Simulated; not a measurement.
# EuAl4 (I4/mmm): equation of state

One table from this session's results is given with a row withheld; the runs are named, their logs left out.

Program: an electronic-structure code. Level of theory: DFT PBE+U (U_eff = 6 eV on Eu 4f), scalar-relativistic, plane waves, PAW. These are calculated values, not measurements.

**The system as given**

Symmetry: I4/mmm, No. 139, tetragonal system. Conventional cell: a = 4.390 Å, b = 4.390 Å, c = 11.249 Å, α = 90.00°, β = 90.00°, γ = 90.00°. Eu (site symmetry 4/mmm) has 16 Al at 3.36 to 3.57 Å as nearest neighbours. Al (site symmetry -4m2) is surrounded by 4 Al at 2.67 Å. Around Al (site symmetry 4mm) lie 5 Al at 2.58 to 2.67 Å.

Coordinates:

```
CELL_PARAMETERS angstrom
4.38960 0.00000 0.00000
0.00000 4.38960 0.00000
0.00000 0.00000 11.24913
ATOMIC_POSITIONS crystal
Eu 0.00000 0.00000 0.00000
Al 0.00000 0.50000 0.25000
Al 0.50000 0.00000 0.25000
Al 0.00000 0.00000 0.61461
Al 0.00000 0.00000 0.38539
Eu 0.50000 0.50000 0.50000
Al 0.50000 0.00000 0.75000
Al 0.00000 0.50000 0.75000
Al 0.50000 0.50000 0.11461
Al 0.50000 0.50000 0.88539
```

This cell comes from an earlier session at PBE+U (U_eff = 6 eV on Eu 4f): 21.675 Å³/atom at 0.00 GPa, on a 10×10×4 mesh. The large moments point both ways and cancel.

Volume factors to run: 0.980, 1.020, 0.960, 1.040.

The first run:

input.yaml reads:

```yaml
crystal:
  lattice:
    - [4.3601350353, 0.0, 0.0]
    - [0.0, 4.3601350353, 0.0]
    - [0.0, 0.0, 11.1736334963]
  atoms:
    - { symbol: Eu, position: [0.0, 0.0, 0.0], spin: 7.64 }
    - { symbol: Al, position: [0.0, 0.5, 0.2499999968] }
    - { symbol: Al, position: [0.5, 0.0, 0.2499999968] }
    - { symbol: Al, position: [0.0, 0.0, 0.6146118379] }
    - { symbol: Al, position: [0.0, 0.0, 0.3853881621] }
    - { symbol: Eu, position: [0.5, 0.5, 0.5], spin: -7.64 }
    - { symbol: Al, position: [0.5, 1.0, 0.7500000032] }
    - { symbol: Al, position: [1.0, 0.5, 0.7500000032] }
    - { symbol: Al, position: [0.5, 0.5, 1.1146118334] }
    - { symbol: Al, position: [0.5, 0.5, 0.8853881666] }
basis:
  ecutwfc: 420
  ecutrho_ratio: 4
kpoints:
  mp_grid: { grid: [10, 10, 4] }
hamiltonian:
  xc: pbe
  hubbard:
    sites:
      - { species: Eu, l: f, u_eff: 6.0, starting_ns: start.occupation_matrices }
    ns_hold: { iters: 6 }
scf:
  occupations: { method: gaussian, width: 0.05 }
  lower_state_search: "off"
output:
  forces: true
  stress: true
  eigenvalues: true
  populations: true
magnetization:
  spin_polarized: true
relax:
  f_tol: 0.01
  max_steps: 40
  cell: { stress_tol: 0.1, fix: [volume] }
```

The open shells start from the occupation matrices of the run at the neighbouring geometry (file start.occupation_matrices).

On the command line:

```sh
$ dft run input.yaml --threads 8 --pin off --max-ram 22528MiB --backend cpu --events-out ev --progress --plain --runs-dir out
```

Steps of the session up to this table: Scaling the volume by 0.980; Volume × 1.020; Volume × 0.960; At 1.040 of the relaxed volume.

One of the session's tables, all rows but one given; the rest of the session is left out.

It belongs to the step «Energy and pressure against volume». 

```
volume (Å³/atom)  energy (meV/atom)  pressure (GPa)  moment of atom 1 (μB)
          20.808               6.22            2.37                   6.93
          21.242                  ?               ?                      ?
          21.675               0.00            0.00                   6.95
          22.109               1.36           -1.01                   6.95
          22.542               5.38           -1.95                   6.96
```

Q: Estimate the row for volume (Å³/atom) = 21.242 from the others.

Worked estimate for «energy (meV/atom)». A straight line through the neighbours (20.808, 6.22) and (21.675, 0.00) gives 6.22 + (0.00 − 6.22) × (21.242 − 20.808) / (21.675 − 20.808) = 3.11; a parabola fitted to 3 rows on both sides gives 1.62.

The run gave: energy (meV/atom): 1.51; pressure (GPa): 1.11; moment of atom 1 (μB): 6.94. In «energy (meV/atom)» the line misses by +1.60 and the parabola by +0.11.

To keep in mind: Warnings in the runs' records: filled band counts differ across k points, anti translation declined, stability check not made.

Time and hardware: 5 of the runs behind this (inputs of 10 atoms) took 31 to 43 s of wall time each (median 37 s), on 8 threads of Intel Xeon 6975P-C (Granite Rapids). The hosts were shared, so the times are rough. The program was a development build.
